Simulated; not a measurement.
**How settings move the results for Zr**

```xyz
1
Lattice="-1.7908 1.7908 1.7908 1.7908 -1.7908 1.7908 1.7908 1.7908 -1.7908" Properties=species:S:1:pos:R:3 pbc="T T T"
Zr    0.0000    0.0000    0.0000
```

Conventional cell: a = 3.582 Å, b = 3.582 Å, c = 3.582 Å, α = 90.00°, β = 90.00°, γ = 90.00°. Zr (atom 1) has 8 Zr at 3.10 Å as nearest neighbours.

The cell is the one relaxed in the Materials Project (mp-41), not relaxed further here; entries there can be hypothetical.

Method: DFT, r2SCAN, all-electron LAPW, scalar-relativistic.

Sampling and basis: a Γ-centred 13×13×13 k mesh, Fermi–Dirac smearing of 0.05 eV, basis error target 0.25 meV/atom, no spin polarisation. One setting is then changed at a time.

| filling | energy at zero smearing less the base's (meV/atom) | P (GPa) | cutoff chosen (eV) |
| --- | --- | --- | --- |
| Fermi–Dirac 0.05 eV (base) | 0.0 | -0.11 | 210 |
| tetrahedron | ? | – | 210 |
| Gaussian 0.2 eV | -0.3 | -0.05 | 210 |
| Fermi–Dirac 0.01 eV | 0.6 | ? | 210 |
| Fermi–Dirac 0.28 eV | -14.4 | 1.93 | 210 |
| Methfessel–Paxton 0.2 eV | -0.4 | -0.28 | 210 |

**Question.** Fill in "energy at zero smearing less the base's (meV/atom)" for the row "tetrahedron".

**Answer.** -2.6.

**Question.** Fill in "P (GPa)" for the row "Fermi–Dirac 0.01 eV".

**Answer.** 0.19.

Run times: 6 timed runs behind this took 9.7 to 17 s of wall time each (median 10 s), on one thread of Arm Neoverse V1 (where recorded). Some hosts were shared, so the times are rough. The program was a development build.
